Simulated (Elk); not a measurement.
## GaP: equation of state with PBEsol

The system is GaP.

```
Ga P
1.0
     3.84172    0.00000    0.00000
    -1.92086    3.32703    0.00000
     0.00000    0.00000    6.33293
Ga P
2 2
Cartesian
  0.0000 2.2180 0.0003
  1.9209 1.1090 3.1668
  0.0000 2.2180 2.3682
  1.9209 1.1090 5.5346
```

Measurements of this composition are mostly on another form, of space group No. 216.

```
Program                                   : Elk 11.2.3 (patched build)
Task                                      : equation of state
Functional                                : PBEsol
Potentials or basis                       : APW+lo converged
rgkmax                                    : 10
k mesh                                    : 8 × 8 × 4
Occupations                               : fermi-dirac, width 0.05 eV
Spin                                      : no spin polarisation
Local orbitals added to the species files : ["P d"]
Muffin-tin radii                          : P 1.99, Ga 2.17 bohr
gmaxvr                                    : 20
lmaxapw                                   : 10
lmaxo                                     : 10
nrmtscf                                   : 1.5
nxlo                                      : 2
lorbcnd                                   : yes
nempty                                    : 8
epspot                                    : 1e-06
epsengy                                   : 1e-05
maxscl                                    : 120
tforce                                    : yes
```

```
Equilibrium volume                        : 20.10 Å³/atom
Bulk modulus at fixed shape and positions : 85 GPa
Pressure derivative of the bulk modulus   : 4.5
```

Energy against volume, from the lowest point:
```csv
volume (Å³/atom),energy (meV/atom)
19.022,16.71
19.427,6.14
19.831,0.74
20.236,0.00
20.641,3.42
21.046,10.56
21.450,21.03
```

All runs of the series together: 49 min on 8 threads of Arm Neoverse V1 (shared host).

Caveat: the cell was scaled at fixed shape and fractional positions, which overstates the stiffness of a crystal with free parameters, most of all of layers and chains.
